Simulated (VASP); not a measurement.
Cr3As under changes of volume

One of the cells (12.275 Å³/atom); the others are scaled copies at fixed shape and fractional positions:

```xyz
4
Lattice="0.0000 2.9064 2.9064 2.9064 0.0000 2.9064 2.9064 2.9064 0.0000" Properties=species:S:1:pos:R:3 pbc="T T T"
As    0.0000    0.0000    0.0000
Cr    2.9064    2.9064    2.9064
Cr    4.3596    4.3596    4.3596
Cr    1.4532    1.4532    1.4532
```

The cell comes from a database or a generator and needn't be the stable form of this composition.

```yaml
Program: VASP 6.6.1
Functional: PBE
Potentials_or_basis: VASP PAW PBE potentials, release 64 (As, Cr_pv)
Cutoff: 520 eV
k_mesh: 8 × 8 × 8
Occupations: fermi-dirac, width 0.05 eV
Spin: collinear spin, ferromagnetic start
Starting_moments: "[0.0, 3.0, 3.0, 3.0] μB"
```

| volume (Å³/atom) | energy over the lowest point (meV/atom) | pressure (GPa) | moment (μB per cell) |
| --- | --- | --- | --- |
| 11.313 | 65.75 | 18.8 | 0.27 |
| 11.553 | 41.53 | 13.9 | 0.44 |
| 11.794 | 22.88 | 10.3 | 0.77 |
| 12.275 | 2.25 | 3.0 | 0.94 |
| 12.516 | 0.00 | -0.2 | 0.97 |
| 12.757 | ? | ? | ? |

What does the run at 12.757 Å³/atom give?

Energy over the lowest point 2.37 meV/atom; pressure -3.1 GPa; moment 0.98 μB per cell.

Worked out: A Birch-Murnaghan fit of order 3 (a polynomial in V^(-2/3)) to the other rows has its minimum at 12.50 Å³/atom with B0 = V·E''(V) = 179 GPa (rough, since the energies scatter). It gives 2.94 meV/atom at 12.757 Å³/atom, against the run's 2.37, and -dE/dV = -3.6 GPa, against -3.1. A parabola through the other rows of the moment, of slope -0.287 μB per Å³/atom there, extrapolates to 0.93 μB, against the run's 0.98.

Energies are extrapolated to zero smearing.

Timing: 6 timed runs behind this (PBE equation of state; inputs of 4 atoms) took 80 s to 1.7 min of wall time each (median 93 s), on one MPI rank of Intel Xeon 6975P-C (Granite Rapids). Launch command: `mpirun -np 1 vasp_std > vasp.out`. The hosts were shared with other jobs.
